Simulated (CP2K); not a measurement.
# TaS2 (R3m) in CP2K: a series of runs, part 2 of 2

CP2K 2026.2. The steps go on from the part before.

## (3) Band structure, PBEsol

Contents of tas2_bands.inp:

```
&GLOBAL
  PROJECT tas2_bands
  RUN_TYPE ENERGY_FORCE
  PRINT_LEVEL LOW
&END GLOBAL
&FORCE_EVAL
  METHOD QS
  STRESS_TENSOR ANALYTICAL
  &DFT
    BASIS_SET_FILE_NAME BASIS_MOLOPT_UZH
    POTENTIAL_FILE_NAME POTENTIAL_UZH
    &MGRID
      CUTOFF 675
      REL_CUTOFF 60
      NGRIDS 4
    &END MGRID
    &QS
      METHOD GPW
      EPS_DEFAULT 1.0E-10
    &END QS
    &KPOINTS
      SCHEME MONKHORST-PACK 9 9 9
      GAMMA_CENTERED T
      SYMMETRY T
      SYMMETRY_BACKEND SPGLIB
    &END KPOINTS
    &SCF
      SCF_GUESS ATOMIC
      EPS_SCF 1.0E-6
      MAX_SCF 100
      ADDED_MOS 15
      CHOLESKY OFF
      EPS_EIGVAL 1.0E-7
      &DIAGONALIZATION ON
        ALGORITHM STANDARD
      &END DIAGONALIZATION
      &MIXING ON
        METHOD BROYDEN_MIXING
        ALPHA 0.4
        BETA 1.5
        NBUFFER 8
      &END MIXING
      &SMEAR ON
        METHOD FERMI_DIRAC
        ELECTRONIC_TEMPERATURE 580.23
      &END SMEAR
    &END SCF
    &XC
      &XC_FUNCTIONAL
        &GGA_X_PBE_SOL
        &END GGA_X_PBE_SOL
        &GGA_C_PBE_SOL
        &END GGA_C_PBE_SOL
      &END XC_FUNCTIONAL
    &END XC
    &PRINT
      &KPOINTS ON
      &END KPOINTS
      &MULLIKEN ON
      &END MULLIKEN
      &MO ON
        ENERGIES T
        OCCUPATION_NUMBERS T
        &EACH
          QS_SCF 0
        &END EACH
        ADD_LAST NUMERIC
      &END MO
      &BAND_STRUCTURE
        FILE_NAME bands.bs
        ADDED_MOS 4
        &KPOINT_SET
          UNITS B_VECTOR
          NPOINTS 8
          SPECIAL_POINT GAMMA 0.00000000 0.00000000 0.00000000
          SPECIAL_POINT L 0.50000000 0.00000000 0.00000000
          SPECIAL_POINT B1 0.50000000 0.18211968 -0.18211968
        &END KPOINT_SET
        &KPOINT_SET
          UNITS B_VECTOR
          NPOINTS 8
          SPECIAL_POINT B 0.81788032 0.50000000 0.18211968
          SPECIAL_POINT Z 0.50000000 0.50000000 0.50000000
          SPECIAL_POINT GAMMA 0.00000000 0.00000000 0.00000000
          SPECIAL_POINT X 0.34105984 0.00000000 -0.34105984
        &END KPOINT_SET
        &KPOINT_SET
          UNITS B_VECTOR
          NPOINTS 8
          SPECIAL_POINT Q 0.65894016 0.34105984 0.00000000
          SPECIAL_POINT F 0.50000000 0.50000000 0.00000000
          SPECIAL_POINT P1 0.65894016 0.65894016 0.18211968
          SPECIAL_POINT Z 0.50000000 0.50000000 0.50000000
        &END KPOINT_SET
        &KPOINT_SET
          UNITS B_VECTOR
          NPOINTS 8
          SPECIAL_POINT L 0.50000000 0.00000000 0.00000000
          SPECIAL_POINT P 0.81788032 0.34105984 0.34105984
        &END KPOINT_SET
      &END BAND_STRUCTURE
    &END PRINT
  &END DFT
  &SUBSYS
    &CELL
      A 6.6152904436 0.0000000000 0.0000000000
      B 5.7733207960 3.2296802689 0.0000000000
      C 5.7733207960 1.5050904335 2.8575404505
      PERIODIC XYZ
    &END CELL
    &COORD
      SCALED
      Ta  0.1667489900 0.1667489900 0.1667489900
      S   0.4184459300 0.4184459300 0.4184459300
      S   0.5818050800 0.5818050800 0.5818050800
    &END COORD
    &KIND Ta
      BASIS_SET TZVP-MOLOPT-PBE-GTH-q13
      POTENTIAL GTH-PBE-q13
    &END KIND
    &KIND S
      BASIS_SET TZVP-MOLOPT-PBE-GTH-q6
      POTENTIAL GTH-PBE-q6
    &END KIND
    &PRINT
      &ATOMIC_COORDINATES ON
      &END ATOMIC_COORDINATES
      &CELL ON
      &END CELL
    &END PRINT
  &END SUBSYS
  &PRINT
    &FORCES ON
    &END FORCES
    &STRESS_TENSOR ON
    &END STRESS_TENSOR
  &END PRINT
&END FORCE_EVAL
```

Potentials or basis: POTENTIAL_UZH Ta GTH-PBE-q13, S GTH-PBE-q6; TZVP-MOLOPT-PBE-GTH basis.

Command:

```bash
> OMP_NUM_THREADS=1 cp2k.psmp -i tas2_bands.inp -o tas2_bands.out
```

tas2_bands.out:

```text

 CP2K| version string:                                       CP2K version 2026.2
 CP2K| Input file name                                            tas2_bands.inp

 GLOBAL| Force Environment number                                              1
 GLOBAL| Basis set file name                                    BASIS_MOLOPT_UZH
 GLOBAL| Potential file name                                       POTENTIAL_UZH
 GLOBAL| MM Potential file name                                     MM_POTENTIAL
 GLOBAL| Coordinate file name                                      __STD_INPUT__
 GLOBAL| Method name                                                        CP2K
 GLOBAL| Project name                                                 tas2_bands
 GLOBAL| Run type                                                   ENERGY_FORCE
 GLOBAL| FFT library                                                       FFTW3
[... 8 lines left out ...]
 GLOBAL| CPU model name                                                  UNKNOWN

 CELL| Volume [angstrom^3]:                                            61.052132
 CELL| Vector a [angstrom]:       6.615     0.000     0.000   |a| =     6.615290
 CELL| Vector b [angstrom]:       5.773     3.230     0.000   |b| =     6.615290
 CELL| Vector c [angstrom]:       5.773     1.505     2.858   |c| =     6.615290
 CELL| Angle (b,c), alpha [degree]:                                    29.223289
 CELL| Angle (a,c), beta  [degree]:                                    29.223289
 CELL| Angle (a,b), gamma [degree]:                                    29.223289
 CELL| Numerically orthorhombic:                                              NO
 CELL| Periodicity                                                           XYZ

 CELL_REF| Volume [angstrom^3]:                                        61.052132
 CELL_REF| Vector a [angstrom     6.615     0.000     0.000   |a| =     6.615290
 CELL_REF| Vector b [angstrom     5.773     3.230     0.000   |b| =     6.615290
 CELL_REF| Vector c [angstrom     5.773     1.505     2.858   |c| =     6.615290
 CELL_REF| Angle (b,c), alpha [degree]:                                29.223289
 CELL_REF| Angle (a,c), beta  [degree]:                                29.223289
 CELL_REF| Angle (a,b), gamma [degree]:                                29.223289
 CELL_REF| Numerically orthorhombic:                                          NO
 CELL_REF| Periodicity                                                       XYZ
[... 10 lines left out ...]

  Total number of            - Atomic kinds:                                   2
                             - Atoms:                                          3
                             - Shell sets:                                     3
                             - Shells:                                        25
                             - Primitive Cartesian functions:                 14
                             - Cartesian basis functions:                     77
                             - Spherical basis functions:                     69

  Maximum angular momentum of- Orbital basis functions:                        3
                             - Local part of the GTH pseudopotential:          2
                             - Non-local part of the GTH pseudopotential:      4

 MODULE QUICKSTEP: ATOMIC COORDINATES IN ANGSTROM

   Atom Kind Element         X             Y             Z       Z(eff)     Mass
      1    1 Ta   73      3.028484      0.789518      0.476492  13.0000 180.9479
      2    2 S    16      7.599787      1.981246      1.195726   6.0000  32.0650
      3    2 S    16     10.566704      2.754714      1.662532   6.0000  32.0650

 SCF PARAMETERS         Density guess:                                    ATOMIC
[... 9 lines left out ...]
                        --------------------------------------------------------
                        level_shift [a.u.]:                             0.000000
                        added MOs                                        15    0
                        --------------------------------------------------------
[... 88 lines left out ...]
    10 Broy./Diag. 0.40E+00     0.00017789       -78.6012938602  7.41E-04
    11 Broy./Diag. 0.40E+00     0.00002374       -78.6008507892  4.43E-04
    12 Broy./Diag. 0.40E+00     0.00002917       -78.6005836131  2.67E-04
    13 Broy./Diag. 0.40E+00     0.00000228       -78.6005555872  2.80E-05
    14 Broy./Diag. 0.40E+00     0.00000100       -78.6005670761 -1.15E-05
    15 Broy./Diag. 0.40E+00     0.00000048       -78.6005750261 -7.95E-06

  *** SCF run converged in    15 steps ***

  Electronic density on regular grids:        -25.0000000000        0.0000000000
  Core density on regular grids:               24.9999999972       -0.0000000028
  Total charge density on r-space grids:       -0.0000000027
  Total charge density g-space grids:          -0.0000000027

  Overlap energy of the core charge distribution:               0.00000000146565
  Self energy of the core charge distribution:               -134.98234043852216
  Core Hamiltonian energy:                                     29.20684424754578
  Hartree energy:                                              38.41688298628704
  Exchange-correlation energy:                                -11.24125867445697
  Electronic entropic energy:                                  -0.00070314874924
  Fermi energy:                                                 0.23043667711101

  Total energy:                                               -78.60057502614255
  Total energy (extrapolated to T->0):                        -78.60022345176793

 MO| EIGENVALUES AND OCCUPATION NUMBERS FOR K POINT 1
 MO|
 MO|  Index      Eigenvalue [a.u.]        Eigenvalue [eV]             Occupation
 MO|      1              -2.251346             -61.262235               2.000000
 MO|      2              -1.033384             -28.119805               2.000000
 MO|      3              -1.028928             -27.998550               2.000000
 MO|      4              -1.028928             -27.998548               2.000000
 MO|      5              -0.282894              -7.697929               2.000000
 MO|      6              -0.230511              -6.272524               2.000000
[... 462 lines left out ...]
 MO|     27               0.855316              23.274326               0.000000
 MO|     28               0.895426              24.365792               0.000000
 MO| Sum:                                                              24.599273
 MO| E(Fermi):            0.230437 a.u.          6.270501 eV

 [... the levels of further k-points ...]

 !-----------------------------------------------------------------------------!
                     Mulliken Population Analysis

 #  Atom  Element  Kind  Atomic population                           Net charge
       1     Ta       1         13.018449                             -0.018449
       2     S        2          5.991775                              0.008225
       3     S        2          5.989775                              0.010225
 # Total charge                             25.000000                  0.000000

 !-----------------------------------------------------------------------------!

 KPOINTS| Band Structure Calculation
 KPOINTS| Number of k-point sets                                               4
 KPOINTS| Number of added MOs/bands                                            4
 KPOINTS| Number of k-points in set    1                                      17
 KPOINTS| In units of b-vector [2pi/Bohr]
 KPOINTS| Special point     1       GAMMA     0.000000     0.000000     0.000000
 KPOINTS| Special point     2           L     0.500000     0.000000     0.000000
 KPOINTS| Special point     3          B1     0.500000     0.182120    -0.182120
 KPOINTS| Number of k-points in set    2                                      25
 KPOINTS| In units of b-vector [2pi/Bohr]
 KPOINTS| Special point     1           B     0.817880     0.500000     0.182120
 KPOINTS| Special point     2           Z     0.500000     0.500000     0.500000
 KPOINTS| Special point     3       GAMMA     0.000000     0.000000     0.000000
 KPOINTS| Special point     4           X     0.341060     0.000000    -0.341060
 KPOINTS| Number of k-points in set    3                                      25
 KPOINTS| In units of b-vector [2pi/Bohr]
 KPOINTS| Special point     1           Q     0.658940     0.341060     0.000000
 KPOINTS| Special point     2           F     0.500000     0.500000     0.000000
 KPOINTS| Special point     3          P1     0.658940     0.658940     0.182120
 KPOINTS| Special point     4           Z     0.500000     0.500000     0.500000
 KPOINTS| Number of k-points in set    4                                       9
 KPOINTS| In units of b-vector [2pi/Bohr]
 KPOINTS| Special point     1           L     0.500000     0.000000     0.000000
 KPOINTS| Special point     2           P     0.817880     0.341060     0.341060

 ENERGY| Total FORCE_EVAL ( QS ) energy [hartree]            -78.600579220049681

 FORCES| Atomic forces [hartree/bohr]
 FORCES|   Atom     x               y               z               |f|
 FORCES|      1 -1.28397176E-04 -3.34729665E-05 -2.02253754E-05   1.34221236E-04
 FORCES|      2  6.60964399E-05  1.72111233E-05  1.03976577E-05   6.90874331E-05
 FORCES|      3  6.24002792E-05  1.62877940E-05  9.84337921E-06   6.52378662E-05
 FORCES| Sum     9.95427328E-08  2.59507193E-08  1.56614962E-08
 FORCES| Total atomic force                                       1.04055168E-07

 STRESS| Analytical stress tensor [bar]
 STRESS|                        x                   y                   z
 STRESS|      x       -1.00794279334E+04   6.43158006930E+03   3.88150864707E+03
 STRESS|      y        6.43158006930E+03  -3.30738974077E+04   1.01193702447E+03
 STRESS|      z        3.88150864707E+03   1.01193702447E+03  -3.41397399326E+04
 STRESS| 1/3 Trace                                            -2.57643550913E+04
 STRESS| Determinant                                          -9.40968851189E+12

 STRESS| Eigenvectors and eigenvalues of the analytical stress tensor [bar]
 STRESS|                        1                   2                   3
 STRESS| Eigenvalues  -3.47505811023E+04  -3.47504061807E+04  -7.79207799082E+03
 STRESS|      x          -0.190364368467     -0.220474013133      0.956636094213
 STRESS|      y           0.926360103915      0.282245442560      0.249388187429
 STRESS|      z          -0.324989792291      0.933664136447      0.150508854291
```

Results:

```
Free energy            : -2138.8305 eV
Pressure               : -2.6 GPa
Largest force          : 0.007 eV/Å
Band gap on the k mesh : none (metal or under the smearing width)
Mulliken charges       : Ta -0.02; S +0.01 e
```

Forces on the atoms (eV/Å):
```
Ta  -0.007 -0.002 -0.001
S    0.003  0.001  0.001
S    0.003  0.001  0.001
```

Stress tensor (GPa, compression positive):
```
-1.01  0.64  0.39
 0.64 -3.31  0.10
 0.39  0.10 -3.41
```

Levels at the corners of the path, in eV from the Fermi level:
| point | band 8 | band 9 | band 10 | band 11 | band 12 | band 13 | band 14 | band 15 | band 16 | band 17 |
| --- | --- | --- | --- | --- | --- | --- | --- | --- | --- | --- |
| Γ | -2.47 | -2.47 | -1.35 | -1.35 | -0.46 | 0.78 | 3.25 | 3.25 | 3.50 | 3.50 |
| L | -4.37 | -3.92 | -2.96 | -1.25 | -1.21 | -0.29 | 3.69 | 4.00 | 4.55 | 5.17 |
| B1 | -4.75 | -3.89 | -3.48 | -2.76 | -1.66 | 0.68 | 2.37 | 4.25 | 4.90 | 5.85 |
| B | -4.75 | -3.89 | -3.48 | -2.76 | -1.66 | 0.68 | 2.37 | 4.25 | 4.90 | 5.85 |
| Z | -2.49 | -2.49 | -2.30 | -1.31 | -1.31 | 1.62 | 3.30 | 3.30 | 3.39 | 3.39 |
| Γ | -2.47 | -2.47 | -1.35 | -1.35 | -0.46 | 0.78 | 3.25 | 3.25 | 3.50 | 3.50 |
| X | -4.73 | -3.94 | -3.49 | -2.72 | -1.68 | 0.71 | 2.34 | 4.26 | 4.89 | 5.86 |
| Q | -4.73 | -3.94 | -3.49 | -2.72 | -1.68 | 0.71 | 2.34 | 4.26 | 4.89 | 5.86 |
| F | -4.49 | -3.65 | -2.89 | -1.72 | -1.35 | -0.22 | 3.65 | 4.03 | 4.28 | 5.56 |
| P1 | -4.44 | -3.72 | -2.90 | -1.62 | -1.32 | -0.23 | 3.65 | 4.05 | 4.34 | 5.45 |
| Z | -2.49 | -2.49 | -2.30 | -1.31 | -1.31 | 1.62 | 3.30 | 3.30 | 3.39 | 3.39 |
| L | -4.37 | -3.92 | -2.96 | -1.25 | -1.21 | -0.29 | 3.69 | 4.00 | 4.55 | 5.17 |
| P | -4.44 | -3.72 | -2.90 | -1.62 | -1.32 | -0.23 | 3.65 | 4.05 | 4.34 | 5.45 |

Caveat: Mulliken charges move with the basis; the potentials were made for another functional, which shifts forces and pressure; spin-orbit coupling is left out, which moves the levels of the heavy elements; the basis of atomic orbitals isn't converged, which shifts pressures, moduli and gaps.

## (4) Band structure, r2SCAN

tas2_bands.inp: that of step 3 with these lines changed.

```diff
@@ -49,6 +49,6 @@
       &XC_FUNCTIONAL
-        &GGA_X_PBE_SOL
-        &END GGA_X_PBE_SOL
-        &GGA_C_PBE_SOL
-        &END GGA_C_PBE_SOL
+        &MGGA_X_R2SCAN
+        &END MGGA_X_R2SCAN
+        &MGGA_C_R2SCAN
+        &END MGGA_C_R2SCAN
       &END XC_FUNCTIONAL
```

Command:

```bash
> OMP_NUM_THREADS=1 cp2k.psmp -i tas2_bands.inp -o tas2_bands.out
```

Results (log left out):

```
Free energy            : -2142.8284 eV
Pressure               : -0.4 GPa
Largest force          : 0.026 eV/Å
Band gap on the k mesh : none (metal or under the smearing width)
Mulliken charges       : Ta +0.17; S -0.08 e
```

Forces in eV/Å, atoms in the order of the input:
```
Ta  -0.004 -0.001 -0.001
S   -0.022 -0.006 -0.003
S    0.025  0.006  0.004
```

Stress tensor (GPa, compression positive):
```
 0.01  0.18  0.11
 0.18 -0.64  0.03
 0.11  0.03 -0.67
```

Levels at the corners of the path, in eV from the Fermi level:
| point | band 8 | band 9 | band 10 | band 11 | band 12 | band 13 | band 14 | band 15 | band 16 | band 17 |
| --- | --- | --- | --- | --- | --- | --- | --- | --- | --- | --- |
| Γ | -2.71 | -2.71 | -1.61 | -1.61 | -0.69 | 0.90 | 3.37 | 3.37 | 3.60 | 3.60 |
| L | -4.65 | -4.18 | -3.26 | -1.49 | -1.49 | -0.30 | 3.86 | 4.21 | 4.87 | 5.33 |
| B1 | -5.01 | -4.16 | -3.77 | -3.01 | -1.91 | 0.67 | 2.58 | 4.46 | 5.12 | 6.07 |
| B | -5.01 | -4.16 | -3.77 | -3.01 | -1.91 | 0.67 | 2.58 | 4.46 | 5.12 | 6.07 |
| Z | -2.73 | -2.73 | -2.51 | -1.57 | -1.57 | 1.75 | 3.42 | 3.42 | 3.50 | 3.50 |
| Γ | -2.71 | -2.71 | -1.61 | -1.61 | -0.69 | 0.90 | 3.37 | 3.37 | 3.60 | 3.60 |
| X | -4.99 | -4.20 | -3.77 | -2.97 | -1.93 | 0.69 | 2.54 | 4.46 | 5.11 | 6.08 |
| Q | -4.99 | -4.20 | -3.77 | -2.97 | -1.93 | 0.69 | 2.54 | 4.46 | 5.11 | 6.08 |
| F | -4.77 | -3.90 | -3.18 | -1.96 | -1.63 | -0.23 | 3.82 | 4.25 | 4.57 | 5.71 |
| P1 | -4.72 | -3.98 | -3.20 | -1.85 | -1.60 | -0.24 | 3.81 | 4.26 | 4.63 | 5.61 |
| Z | -2.73 | -2.73 | -2.51 | -1.57 | -1.57 | 1.75 | 3.42 | 3.42 | 3.50 | 3.50 |
| L | -4.65 | -4.18 | -3.26 | -1.49 | -1.49 | -0.30 | 3.86 | 4.21 | 4.87 | 5.33 |
| P | -4.72 | -3.98 | -3.20 | -1.85 | -1.60 | -0.24 | 3.81 | 4.26 | 4.63 | 5.61 |

Caveat: Mulliken charges move with the basis; the potentials were made for another functional, which shifts forces and pressure; spin-orbit coupling is left out, which moves the levels of the heavy elements; the basis of atomic orbitals isn't converged, which shifts pressures, moduli and gaps.

## (5) Summary

| level | gap on the mesh (eV) | pressure (GPa) | largest force (eV/Å) |
| --- | --- | --- | --- |
| LDA | none | -4.1 | 0.07 |
| PBEsol | none | -2.6 | 0.01 |
| r2SCAN | none | -0.4 | 0.03 |

Alike in all rows: task band structure; potentials or basis POTENTIAL_UZH Ta GTH-PBE-q13, S GTH-PBE-q6; TZVP-MOLOPT-PBE-GTH basis; no spin polarisation; cell as given; k mesh 9 × 9 × 9; smearing fermi-dirac 0.05 eV.

Caveats: the potentials were made for another functional, which shifts forces and pressure; spin-orbit coupling is left out, which moves the levels of the heavy elements; the basis of atomic orbitals isn't converged, which shifts pressures, moduli and gaps.

Absolute energies hang on the potentials; compare differences alone.
